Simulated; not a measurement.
# CuWO4: the cost of one run

Program: an electronic-structure code. Level of theory: DFT r²SCAN, scalar-relativistic, plane waves, PAW. These are calculated values, not measurements.

### 1 The system as given

Symmetry: P-1, No. 2, triclinic system. Conventional cell: a = 4.722 Å, b = 4.872 Å, c = 5.873 Å, α = 87.89°, β = 82.04°, γ = 87.01°. Around Cu (site symmetry 1) lie 4 O at 1.93 to 1.98 Å. Around W (site symmetry 1) lie 6 O at 1.77 to 2.21 Å. Around O (site symmetry 1) lie 1 W at 1.77 Å and 1 Cu at 1.93 Å. Around O (site symmetry 1) lie 1 Cu at 1.95 Å and 2 W at 2.00 to 2.02 Å. O (site symmetry 1) has 1 W at 1.86 Å and 2 Cu at 1.96 to 1.98 Å as nearest neighbours. O (site symmetry 1) is surrounded by 2 W at 1.81 to 2.21 Å.

Coordinates:

```cif
data_structure
_symmetry_space_group_name_H-M 'P-1'
_symmetry_Int_Tables_number 2
_cell_length_a 4.7222
_cell_length_b 4.8723
_cell_length_c 5.8725
_cell_angle_alpha 87.891
_cell_angle_beta 82.043
_cell_angle_gamma 87.005
_cell_volume 133.57
loop_
_atom_site_label
_atom_site_type_symbol
_atom_site_symmetry_multiplicity
_atom_site_Wyckoff_symbol
_atom_site_fract_x
_atom_site_fract_y
_atom_site_fract_z
_atom_site_occupancy
Cu1 Cu 2 i 0.49324 0.75280 0.65488 1
W1 W 2 i 0.02250 0.74481 0.17217 1
O1 O 2 i 0.25107 0.56995 0.35062 1
O2 O 2 i 0.21471 0.57062 0.87960 1
O3 O 2 i 0.73489 0.90382 0.38074 1
O4 O 2 i 0.78355 0.94830 0.91060 1
```

This cell comes from an earlier session at r²SCAN: 11.131 Å³/atom at 0.06 GPa, on a 6×6×4 mesh.

### 2 Antiferromagnetic, in the cell as typed

Contents of input.yaml:

```yaml
crystal:
  lattice:
    - [4.7220999114, 0.0219525036, 0.030184521]
    - [0.2318371822, 4.8667456427, 0.0179740833]
    - [0.7749991629, 0.1579981412, 5.8190344104]
  atoms:
    - { symbol: Cu, position: [0.493241305, 0.752801896, 0.6548789456], spin: 1.0 }
    - { symbol: Cu, position: [0.506758695, 0.247198104, 0.3451210544], spin: -1.0 }
    - { symbol: W, position: [0.0224999287, 0.7448056948, 0.1721724078] }
    - { symbol: W, position: [0.9775000713, 0.2551943052, 0.8278275922] }
    - { symbol: O, position: [0.2510694709, 0.5699483978, 0.3506243144] }
    - { symbol: O, position: [0.7489305291, 0.4300516022, 0.6493756856] }
    - { symbol: O, position: [0.2147123735, 0.570616399, 0.8795998618] }
    - { symbol: O, position: [0.7852876265, 0.429383601, 0.1204001382] }
    - { symbol: O, position: [0.7348873877, 0.9038150618, 0.3807430636] }
    - { symbol: O, position: [0.2651126123, 0.0961849382, 0.6192569364] }
    - { symbol: O, position: [0.7835490432, 0.9482992475, 0.9105971046] }
    - { symbol: O, position: [0.2164509568, 0.0517007525, 0.0894028954] }
basis:
  ecutwfc: 500
  ecutrho_ratio: 4
kpoints:
  mp_grid: { grid: [6, 6, 4] }
hamiltonian:
  xc: r2scan
scf:
  occupations: { method: gaussian, width: 0.05 }
  lower_state_search: "off"
output:
  forces: true
  stress: true
  eigenvalues: true
  populations: true
magnetization:
  spin_polarized: true
```

On the command line:

```sh
dft run input.yaml --threads 8 --pin off --max-ram 22528MiB --backend cpu --events-out ev --progress --plain --runs-dir out
```

What time and memory should one allow on 8 threads of Intel Xeon at 2.70GHz, shared host?

About 87 s, with a peak of 1.9 GiB.
